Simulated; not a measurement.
# LuN: response to strain, displacements and fields

The task, for LuN: relax the cell, relax to small forces and stress, compute the phonons at Γ and, if it has a gap, its response to an electric field and compute the elastic constants.

Computed with an electronic-structure code (DFT LDA, scalar-relativistic, plane waves, PAW, unless a step's input says otherwise).

**Experimental background.**

“Pressure-induced formation of cubic lutetium hydrides derived from trigonal LuH3”, 2023, arxiv:2304.04310 quotes, for a bulk crystal of LuN: lattice constant a 4.7563 ± 0.0004 Å.

The results are compared with them further down.

### Step 1. The structure to begin with

Symmetry: Fm-3m, No. 225, cubic system. Conventional cell: a = 4.766 Å, b = 4.766 Å, c = 4.766 Å, α = 90.00°, β = 90.00°, γ = 90.00°. Around Lu (site symmetry m-3m) lie 6 N at 2.38 Å. Around N (site symmetry m-3m) lie 6 Lu at 2.38 Å.

Structure file:

```cif
data_structure
_symmetry_space_group_name_H-M 'P 1'
_symmetry_Int_Tables_number 1
_cell_length_a 3.3701
_cell_length_b 3.3701
_cell_length_c 3.3701
_cell_angle_alpha 60.000
_cell_angle_beta 60.000
_cell_angle_gamma 60.000
_cell_volume 27.06
loop_
_atom_site_label
_atom_site_type_symbol
_atom_site_fract_x
_atom_site_fract_y
_atom_site_fract_z
_atom_site_occupancy
Lu1 Lu 0.00000 0.00000 0.00000 1
N1 N 0.50000 0.50000 0.50000 1
```

Source of the structure: the Crystallography Open Database.

### Step 2. Probe: one point at the start

File input.yaml:

```yaml
crystal:
  lattice:
    - [0.0, 2.383, 2.383]
    - [2.383, 0.0, 2.383]
    - [2.383, 2.383, 0.0]
  atoms:
    - { symbol: Lu, position: [0.0, 0.0, 0.0] }
    - { symbol: "N", position: [0.5, 0.5, 0.5] }
basis:
  ecutwfc: 420
kpoints:
  mp_grid: { grid: [6, 6, 6] }
hamiltonian:
  xc: lda
scf:
  occupations: { method: gaussian, width: 0.1 }
output:
  forces: true
  stress: true
  eigenvalues: true
```

Command:

```sh
> dft run input.yaml --threads 1 --pin off --max-ram 2560MiB --backend cpu --events-out ev --progress --plain --runs-dir out
```

The log of the run, cut to the lines that bear on the results:

```text
Warning: RAYON_NUM_THREADS=1 ignored (pool sized by the plan → 1); use --threads N
[...]
Pseudopotentials: kind: paw
Pseudopotential: Lu, paw, valence charge 25, recommended cutoff 420 eV (normal), Lu.paw
Pseudopotential: N, paw, valence charge 5, recommended cutoff 420 eV (normal), N.paw
Functional definition: SPW92
[...]
Crystal: 2 atoms, lattice volume = 27.065 Å³
Basis set: ecut = 420 eV, 531 PW (Γ)
Bands: 19, of which v1, the nominal top of the filled ones, is band 15 counted from 1 (14 counted from 0)
Symmetry: 48 space group operations
Space group: Fm-3m (ITA 225), of the structure as read, at distance tolerance 3.0e-5 Å
k-points: 16 of 216
[...]
SCF converged after 6 iterations
Free energy (F): -14870.803167 eV
[...]
E sigma→0 (E₀):  -14870.802867 eV
Entropy (-TS):   -0.000599 eV (-0.300 meV/atom)
Fermi energy:    16.203413 eV
[...]
--- Forces (eV/Å), atoms counted from 1 ---
  atom   1  Lu    -0.00000000    -0.00000000     0.00000000
  atom   2  N      0.00000000    -0.00000000    -0.00000000
[...]
--- Stress (GPa, compression-positive) ---
      -12.150547       0.000000      -0.000000
       -0.000000     -12.150547       0.000000
        0.000000       0.000000     -12.150547
  P = ⅓ Tr σ = -12.1505 GPa (-121.505 kbar)
--- Band table (eV; the first three rows and the last of 16) ---
  k-point 0: bands = ["-38.2901", "-8.7527", "-8.7527", "-8.7527", "2.4676", "12.6227", "12.6227", "12.6227", "12.7992", "12.9770", "12.9770", "12.9770", "16.3014", "16.3014", "16.3014", "19.3506", "19.3506", "19.3506", "19.6283"]
[...]
```

Run time: 1.1 s. Hardware: 1 thread of Intel Xeon Platinum 8259CL at 2.50GHz (Skylake/Cascade Lake), shared host; peak memory 0.33 GiB.

The probe gives pressure -12.2 GPa, largest force 0.00 eV/Å, gap on this mesh none (metal). With stress or forces this large, a rough relaxation on a coarse mesh goes ahead of the careful one.

### Step 3. A loose first relaxation

input.yaml: that of step 2 with these lines changed.

```diff
@@ -11,3 +11,3 @@
 kpoints:
-  mp_grid: { grid: [6, 6, 6] }
+  mp_grid: { grid: [8, 8, 8] }
 hamiltonian:
@@ -20 +20,6 @@
   eigenvalues: true
+relax:
+  adjacent_minimum: "off"
+  f_tol: 0.05
+  max_steps: 80
+  cell: { stress_tol: 0.5 }
```

Command:

```sh
> dft run input.yaml --threads 1 --pin off --max-ram 2560MiB --backend cpu --events-out ev --progress --plain --runs-dir out
```

The log of the run:

```text
Warning: RAYON_NUM_THREADS=1 ignored (pool sized by the plan → 1); use --threads N
Engine: dft, x86_64-unknown-linux-gnu
[... 4 set-up lines as earlier in the session ...]
  exchange = slater_x
  correlation = pw_c
Crystal: 2 atoms, lattice volume = 27.065 Å³
Basis set: ecut = 420 eV, 531 PW (Γ)
Bands: 19, of which v1, the nominal top of the filled ones, is band 15 counted from 1 (14 counted from 0)
[... 2 set-up lines as earlier in the session ...]
k-points: 29 of 512
Non-local potential: Lu, projectors of the file, l = 0: 3, l = 1: 2, l = 2: 2, l = 3: 3
Non-local potential: N, projectors of the file, l = 0: 2, l = 1: 2, l = 2: 1
PAW form: soft (Blöchl's): semilocal exchange-correlation on the pseudo side does not see the compensation charge
PAW frozen core: Lu, regenerated for the run's functional, and the local potential with it (the file was generated under x = pbe(κ = 0.804, μ = 0.2195149727645171), c = pbe(β = 0.06672455060314922))
PAW frozen core: N, regenerated for the run's functional, and the local potential with it (the file was generated under x = pbe(κ = 0.804, μ = 0.2195149727645171), c = pbe(β = 0.06672455060314922))
PAW one-centre angular grid: Lu, 590 points (default); XC on 64 Gauss nodes
PAW one-centre angular grid: N, 110 points (default); XC on 64 Gauss nodes
Initial density: superposition of atomic densities (neutral atoms: chi_scale 0, normalization atom), corrected by the library's trained network
Initial wavefunctions: pseudopotential atomic-orbital guess
Functional: x = slater, c = lda
SCF iter   1: F=—  HF=-14870.825698 eV  |F-HF|=—  |Δ(HF+E_count)|=         —  Δρ=1.33e-2  dr2=5.87e-2  ethr=1.77e-3  ⟨swp⟩=5.2  Hψ=3092  notcnv=0
preconditioner: auto → none  [insulator: Δε(μ)=0.348 eV  Ē_g=14.302 eV  σ=0.100 eV  W_gap=0.99  n_scr=14 (ndim 8)  ℏωp=37.8 eV  f_vac=0.000  D(μ)=0.02/eV (n_scr^D=0)  ε∞_Penn≈8.0]
SCF iter   2: F=—  HF=-14870.810660 eV  |F-HF|=—  |Δ(HF+E_count)|=   1.50e-2  Δρ=2.87e-3  dr2=1.52e-3  ethr=1.96e-4  ⟨swp⟩=2.4  Hψ=1286  notcnv=0
SCF iter   3: F=—  HF=-14870.810399 eV  |F-HF|=—  |Δ(HF+E_count)|=   2.61e-4  Δρ=1.10e-3  dr2=1.10e-4  ethr=5.07e-6  ⟨swp⟩=2.4  Hψ=1094  notcnv=0
SCF iter   4: F=—  HF=-14870.810321 eV  |F-HF|=—  |Δ(HF+E_count)|=   7.80e-5  Δρ=5.53e-4  dr2=3.27e-5  ethr=3.67e-7  ⟨swp⟩=3.1  Hψ=1242  notcnv=0
SCF iter   5: F=—  HF=-14870.810306 eV  |F-HF|=—  |Δ(HF+E_count)|=   1.50e-5  Δρ=1.33e-4  dr2=2.32e-6  ethr=1.09e-7  ⟨swp⟩=2.6  Hψ=1042  notcnv=0
SCF iter   6: F=-14870.810305 eV  HF=-14870.810305 eV  |F-HF|=2.18e-8  |Δ(HF+E_count)|=   7.12e-7  Δρ=2.01e-5  dr2=5.07e-8  ethr=3.33e-10  ⟨swp⟩=7.1  Hψ=4010  notcnv=0
SCF 1 converged in 6 iterations: F = -14870.810305 eV  dr2 = 5.07e-8
relax step   1: F+E_penalty+E_count = -14870.81030482 eV  Δ(F+E_penalty+E_count) = +0.000e0 eV  max|allowed force component| = 4.023e-29 eV/Å  Δτ_max = 0.0000 Å  P = -12.067 GPa  Ω = 27.065 Å³  (6 SCF iters, dr2 threshold 1.00e-7 eV, accepted)
Crystal: 2 atoms, lattice volume = 24.030 Å³
Basis set: ecut = 420 eV, 459 PW (Γ)
Initial density: handed on by an earlier stage of this run
Initial wavefunctions: those handed on with the density
iter 1 solved again at ethr=1.73e-4 eV; its pass at ethr=3.10e-3 eV (dr2=5.18e-2 eV) is discarded
SCF iter   1: F=—  HF=-14870.863987 eV  |F-HF|=—  |Δ(HF+E_count)|=         —  Δρ=1.60e-2  dr2=5.10e-2  ethr=1.73e-4  ⟨swp⟩=2.0  Hψ=4438  notcnv=0
preconditioner: auto → none  [insulator: Δε(μ)=0.200 eV  Ē_g=14.643 eV  σ=0.100 eV  W_gap=0.84  n_scr=14 (ndim 8)  ℏωp=40.1 eV  f_vac=0.000  D(μ)=0.14/eV (n_scr^D=0)  ε∞_Penn≈8.5]
SCF iter   2: F=—  HF=-14870.850965 eV  |F-HF|=—  |Δ(HF+E_count)|=   1.30e-2  Δρ=2.84e-3  dr2=1.49e-3  ethr=1.70e-4  ⟨swp⟩=3.7  Hψ=1362  notcnv=0
SCF iter   3: F=—  HF=-14870.849823 eV  |F-HF|=—  |Δ(HF+E_count)|=   1.14e-3  Δρ=2.02e-3  dr2=4.44e-4  ethr=4.96e-6  ⟨swp⟩=3.1  Hψ=1498  notcnv=0
SCF iter   4: F=—  HF=-14870.849597 eV  |F-HF|=—  |Δ(HF+E_count)|=   2.26e-4  Δρ=4.50e-4  dr2=2.47e-5  ethr=1.48e-6  ⟨swp⟩=2.3  Hψ=1068  notcnv=0
SCF iter   5: F=—  HF=-14870.849595 eV  |F-HF|=—  |Δ(HF+E_count)|=   2.88e-6  Δρ=6.83e-5  dr2=3.20e-7  ethr=8.24e-8  ⟨swp⟩=2.8  Hψ=1017  notcnv=0
SCF iter   6: F=—  HF=-14870.849595 eV  |F-HF|=—  |Δ(HF+E_count)|=   2.86e-7  Δρ=1.45e-5  dr2=4.16e-8  ethr=6.67e-10  ⟨swp⟩=10.1  Hψ=3842  notcnv=0
SCF iter   7: F=-14870.849595 eV  HF=-14870.849595 eV  |F-HF|=1.74e-9  |Δ(HF+E_count)|=   2.91e-8  Δρ=1.96e-6  dr2=6.06e-10  ethr=1.39e-10  ⟨swp⟩=5.4  Hψ=2393  notcnv=0
SCF 2 converged in 7 iterations: F = -14870.849595 eV  dr2 = 6.06e-10
relax step   2: F+E_penalty+E_count = -14870.84959480 eV  Δ(F+E_penalty+E_count) = -3.929e-2 eV  max|allowed force component| = 6.179e-30 eV/Å  Δτ_max = 0.0000 Å  P = +11.077 GPa  Ω = 24.030 Å³  energy of the carried Pulay correction = +9.062e-3 eV  (7 SCF iters, dr2 threshold 2.00e-7 eV, accepted)
Crystal: 2 atoms, lattice volume = 25.392 Å³
iter 1 solved again at ethr=4.47e-5 eV; its pass at ethr=3.10e-3 eV (dr2=1.34e-2 eV) is discarded
SCF iter   1: F=—  HF=-14870.890227 eV  |F-HF|=—  |Δ(HF+E_count)|=         —  Δρ=8.03e-3  dr2=1.37e-2  ethr=4.47e-5  ⟨swp⟩=1.8  Hψ=3945  notcnv=0
preconditioner: auto → none  [insulator: Δε(μ)=0.262 eV  Ē_g=14.597 eV  σ=0.100 eV  W_gap=0.93  n_scr=14 (ndim 8)  ℏωp=39.0 eV  f_vac=0.000  D(μ)=0.07/eV (n_scr^D=0)  ε∞_Penn≈8.1]
SCF iter   2: F=—  HF=-14870.886844 eV  |F-HF|=—  |Δ(HF+E_count)|=   3.38e-3  Δρ=1.31e-3  dr2=4.19e-4  ethr=4.47e-5  ⟨swp⟩=3.4  Hψ=1291  notcnv=0
SCF iter   3: F=—  HF=-14870.886405 eV  |F-HF|=—  |Δ(HF+E_count)|=   4.39e-4  Δρ=1.12e-3  dr2=1.48e-4  ethr=1.40e-6  ⟨swp⟩=3.1  Hψ=1512  notcnv=0
SCF iter   4: F=—  HF=-14870.886344 eV  |F-HF|=—  |Δ(HF+E_count)|=   6.08e-5  Δρ=5.23e-4  dr2=4.30e-5  ethr=4.95e-7  ⟨swp⟩=2.1  Hψ=909  notcnv=0
SCF iter   5: F=—  HF=-14870.886330 eV  |F-HF|=—  |Δ(HF+E_count)|=   1.43e-5  Δρ=8.62e-5  dr2=1.09e-6  ethr=1.43e-7  ⟨swp⟩=2.1  Hψ=984  notcnv=0
SCF iter   6: F=—  HF=-14870.886329 eV  |F-HF|=—  |Δ(HF+E_count)|=   8.01e-7  Δρ=5.24e-5  dr2=4.60e-7  ethr=6.67e-10  ⟨swp⟩=9.4  Hψ=3710  notcnv=0
SCF iter   7: F=-14870.886329 eV  HF=-14870.886329 eV  |F-HF|=2.01e-8  |Δ(HF+E_count)|=   1.26e-7  Δρ=1.38e-5  dr2=3.22e-8  ethr=6.67e-10  ⟨swp⟩=5.6  Hψ=2452  notcnv=0
SCF 3 converged in 7 iterations: F = -14870.886329 eV  dr2 = 3.22e-8
relax step   3: F+E_penalty+E_count = -14870.88632872 eV  Δ(F+E_penalty+E_count) = -3.673e-2 eV  max|allowed force component| = 1.683e-29 eV/Å  Δτ_max = 0.0000 Å  P = -0.961 GPa  Ω = 25.392 Å³  energy of the carried Pulay correction = +4.863e-3 eV  (7 SCF iters, dr2 threshold 2.00e-7 eV, accepted)
Crystal: 2 atoms, lattice volume = 25.278 Å³
iter 1 solved again at ethr=3.00e-7 eV; its pass at ethr=3.10e-3 eV (dr2=9.00e-5 eV) is discarded
SCF iter   1: F=—  HF=-14870.887063 eV  |F-HF|=—  |Δ(HF+E_count)|=         —  Δρ=6.14e-4  dr2=8.20e-5  ethr=3.00e-7  ⟨swp⟩=3.1  Hψ=3705  notcnv=0
preconditioner: auto → none  [insulator: Δε(μ)=0.301 eV  Ē_g=14.546 eV  σ=0.100 eV  W_gap=0.97  n_scr=14 (ndim 8)  ℏωp=39.1 eV  f_vac=0.000  D(μ)=0.04/eV (n_scr^D=0)  ε∞_Penn≈8.2]
SCF iter   2: F=—  HF=-14870.887042 eV  |F-HF|=—  |Δ(HF+E_count)|=   2.07e-5  Δρ=1.05e-4  dr2=2.33e-6  ethr=2.73e-7  ⟨swp⟩=2.5  Hψ=1028  notcnv=0
SCF iter   3: F=—  HF=-14870.887040 eV  |F-HF|=—  |Δ(HF+E_count)|=   1.75e-6  Δρ=6.85e-5  dr2=5.72e-7  ethr=7.76e-9  ⟨swp⟩=3.3  Hψ=1295  notcnv=0
iter 4 did not close the SCF: its close was put off for the readings that it lacked (scf_convergence_deferred on its scf_iter line)
SCF iter   4: F=-14870.887040 eV  HF=-14870.887040 eV  |F-HF|=5.40e-9  |Δ(HF+E_count)|=   3.03e-7  Δρ=1.75e-5  dr2=5.52e-8  ethr=1.91e-9  ⟨swp⟩=2.6  Hψ=1123  notcnv=0
iter 5 did not close the SCF: its close was put off for the readings that it lacked (scf_convergence_deferred on its scf_iter line)
SCF iter   5: F=-14870.887040 eV  HF=-14870.887040 eV  |F-HF|=1.01e-8  |Δ(HF+E_count)|=   7.40e-9  Δρ=2.45e-6  dr2=6.72e-10  ethr=1.84e-10  ⟨swp⟩=2.8  Hψ=1002  notcnv=0
SCF iter   6: F=-14870.887040 eV  HF=-14870.887040 eV  |F-HF|=2.18e-11  |Δ(HF+E_count)|=   2.07e-9  Δρ=9.34e-7  dr2=9.78e-11  ethr=2.24e-12  ⟨swp⟩=3.2  Hψ=2788  notcnv=0
SCF 4 converged in 6 iterations: F = -14870.887040 eV  dr2 = 9.78e-11
relax step   4: F+E_penalty+E_count = -14870.88703990 eV  Δ(F+E_penalty+E_count) = -7.112e-4 eV  max|allowed force component| = 4.898e-30 eV/Å  Δτ_max = 0.0000 Å  P = -0.062 GPa  Ω = 25.278 Å³  energy of the carried Pulay correction = +5.207e-3 eV  (6 SCF iters, dr2 threshold 2.00e-7 eV, accepted)
Initial wavefunctions: pseudopotential atomic-orbital guess (no wavefunctions were taken with the density)
iter 1 solved again at ethr=4.69e-8 eV; its pass at ethr=3.10e-3 eV (dr2=1.41e-5 eV) is discarded
SCF iter   1: F=—  HF=-14870.882865 eV  |F-HF|=—  |Δ(HF+E_count)|=         —  Δρ=3.28e-4  dr2=4.45e-6  ethr=4.69e-8  ⟨swp⟩=5.5  Hψ=5816  notcnv=0
preconditioner: auto → none  [insulator: Δε(μ)=0.297 eV  Ē_g=14.550 eV  σ=0.100 eV  W_gap=0.96  n_scr=14 (ndim 8)  ℏωp=39.1 eV  f_vac=0.000  D(μ)=0.04/eV (n_scr^D=0)  ε∞_Penn≈8.2]
SCF iter   2: F=—  HF=-14870.882866 eV  |F-HF|=—  |Δ(HF+E_count)|=   1.19e-6  Δρ=1.54e-4  dr2=8.32e-7  ethr=1.48e-8  ⟨swp⟩=2.2  Hψ=951  notcnv=0
SCF iter   3: F=—  HF=-14870.882865 eV  |F-HF|=—  |Δ(HF+E_count)|=   1.14e-6  Δρ=6.00e-5  dr2=1.23e-7  ethr=2.77e-9  ⟨swp⟩=2.7  Hψ=1156  notcnv=0
SCF iter   4: F=—  HF=-14870.882865 eV  |F-HF|=—  |Δ(HF+E_count)|=   4.99e-8  Δρ=1.10e-5  dr2=5.05e-9  ethr=4.09e-10  ⟨swp⟩=3.4  Hψ=1290  notcnv=0
iter 5 did not close the SCF: its close was put off for the readings that it lacked (scf_convergence_deferred on its scf_iter line)
SCF iter   5: F=-14870.882865 eV  HF=-14870.882865 eV  |F-HF|=2.00e-11  |Δ(HF+E_count)|=  2.22e-10  Δρ=1.94e-6  dr2=2.21e-10  ethr=1.68e-11  ⟨swp⟩=3.2  Hψ=1261  notcnv=0
SCF iter   6: F=-14870.882865 eV  HF=-14870.882865 eV  |F-HF|=0.00e0  |Δ(HF+E_count)|=  7.82e-11  Δρ=1.70e-7  dr2=2.76e-12  ethr=1.00e-12  ⟨swp⟩=5.2  Hψ=3148  notcnv=0
SCF 5 converged in 6 iterations: F = -14870.882865 eV  dr2 = 2.76e-12
relax step   5: F+E_penalty+E_count = -14870.88286527 eV  Δ(F+E_penalty+E_count) = +4.175e-3 eV  max|allowed force component| = 1.857e-30 eV/Å  Δτ_max = 0.0000 Å  P = -0.250 GPa  Ω = 25.278 Å³  stress off target by 2.50e-1 GPa  SCF on the basis re-selected at this cell (its energy is not comparable with the rows above)  (6 SCF iters)
basis re-selected at this cell: Δ(F+E_penalty+E_count) = +4.175e-3 eV, ΔP = -0.188 GPa vs the last step (what re-selecting the basis moved, of the pressure what is left beyond the Pulay correction that the steps carried, after the strain that the cell walked since its last selection, with what the two solves' SCF thresholds leave and, on support functions, any second-order correction that the steps lacked; it is no measure of the basis error at this ecutwfc). This SCF's stress stands 2.50e-1 GPa from its target on what of the cell is left free (relax.cell.stress_tol is 5.00e-1 GPa) and its largest allowed force component is 1.86e-30 eV/Å (relax.f_tol is 5.00e-2 eV/Å): within both
SCF converged after 6 iterations
Free energy (F): -14870.882865 eV
Harris-Foulkes:  -14870.882865 eV  (|F-HF|=0.00e0)
Internal energy: -14870.882661 eV  (E = F + TS)
E sigma→0 (E₀):  -14870.882763 eV
Entropy (-TS):   -0.000204 eV (-0.102 meV/atom)
Fermi energy:    17.463712 eV
--- Per-component energies (eV) ---
  E_band       = 182.816540
  E_kinetic    = 556.607226
  E_local      = -6011.853049  (includes V_loc(G=0)·N_el)
  E_nonlocal   = 632.085771
  E_hartree    = 2510.129000
  E_xc         = -279.509517
  E_vxc        = -338.657859  (∫ρ·V_xc dr)
  E_paw        = -7254.025548  (= ΣΔE_a)
  E_vpaw       = 324.376381  (= ΣTr[D̂ρ^β])
  E_aug_tail   = 0.000108  (compensation charges beyond the density's cutoff)
  E_ewald      = -5026.715332
  E_core_change = 2.398679  (= ΣΔE_core)
  E_smearing   = -0.000204  (= −TS)
  E_closure    = -0.000000  (closes the sum)
  Σ components = -14870.882865   (vs F -14870.882865, Δ=0.00e0)
--- Forces (eV/Å), atoms counted from 1 ---
  atom   1  Lu     0.00000000     0.00000000    -0.00000000
  atom   2  N      0.00000000    -0.00000000     0.00000000
  max |Σ_I F_I| component: 3.75e-30 eV/Å
--- Stress (GPa, compression-positive) ---
       -0.249970      -0.000000      -0.000000
       -0.000000      -0.249970      -0.000000
       -0.000000      -0.000000      -0.249970
  P = ⅓ Tr σ = -0.2500 GPa (-2.500 kbar)
--- Band table (eV; the first three rows and the last of 29) ---
  k-point 0: bands = ["-36.7593", "-7.1841", "-7.1841", "-7.1841", "3.4849", "14.0550", "14.0550", "14.0550", "14.3021", "14.5143", "14.5143", "14.5143", "17.7002", "17.7002", "17.7002", "20.7076", "20.7076", "20.7076", "21.5776"]
  k-point 1: bands = ["-36.7499", "-7.3599", "-7.1973", "-7.1973", "3.8201", "13.9603", "14.0684", "14.0684", "14.3129", "14.4925", "14.4925", "14.5151", "16.6229", "17.0623", "17.0623", "20.8873", "21.1837", "21.1837", "22.5925"]
  k-point 2: bands = ["-36.7271", "-7.7546", "-7.2290", "-7.2290", "4.6419", "13.5098", "14.1186", "14.1186", "14.3416", "14.4465", "14.4465", "14.5168", "15.1685", "15.9674", "15.9674", "21.3924", "22.3758", "22.3758", "24.3455"]
  k-point 28: bands = ["-36.6735", "-7.7868", "-7.7868", "-7.5719", "5.0066", "13.8318", "14.3181", "14.3181", "14.4361", "14.4361", "14.4630", "14.5020", "15.1650", "15.3364", "15.3364", "21.8568", "21.8568", "26.2999", "26.7714"]
--- Relaxed structure (4 steps of the walk, 4 accepted, 1 SCFs on fresh bases) ---
  F+E_penalty+E_count = -14870.88286527 eV   max|allowed force component| = 1.857e-30 eV/Å   (the final SCF, on the basis selected at the relaxed cell)
  cell:  # Å, volume = 25.2780 Å³
    - [-4.331066227961253e-34, 2.3293637687817816, 2.3293637687817816]
    - [2.3293637687817816, -1.0190744065791179e-34, 2.3293637687817816]
    - [2.3293637687817816, 2.3293637687817816, 7.643058049343386e-35]
  atoms:
    - { symbol: Lu, position: [1.2931128455810335e-33, -1.4008722493794544e-33, -1.4008722493794451e-33] }
    - { symbol: N, position: [0.5, 0.5, 0.5] }
```

Wall time 7.8 s (1 thread of Intel Xeon Platinum 8259CL at 2.50GHz (Skylake/Cascade Lake), shared host); peak memory 0.37 GiB.

The steps of the relaxation:

| step | energy from step 1 (eV/cell) | largest force component (eV/Å) | pressure (GPa) | volume (Å³) |
| --- | --- | --- | --- | --- |
| 1 | 0.0000 | 0.0000 | -12.07 | 27.06 |
| 2 | -0.0393 | 0.0000 | 11.08 | 24.03 |
| 3 | -0.0760 | 0.0000 | -0.96 | 25.39 |
| 4 | -0.0767 | 0.0000 | -0.06 | 25.28 |
| 5 | -0.0726 | 0.0000 | -0.25 | 25.28 |

Step 1 is the start. Step 5 repeats the geometry before it on a plane-wave basis chosen anew for that cell, so its energy need not be comparable with the rows above.

Lengths and angles in the start's conventional setting:

|  | before | after | change |
| --- | --- | --- | --- |
| a (Å) | 4.766 | 4.659 | -2.3 % |
| b (Å) | 4.766 | 4.659 | -2.3 % |
| c (Å) | 4.766 | 4.659 | -2.3 % |
| volume (Å³/atom) | 13.53 | 12.64 | -6.6 % |
| shortest distance (Å) | 2.383 | 2.329 | -2.3 % |
| space group (0.01 Å) | Fm-3m | Fm-3m | same |

The run keeps the 48 symmetry operations of the start, so it could not have lowered the symmetry.

(Continued in part 2 of 3.)
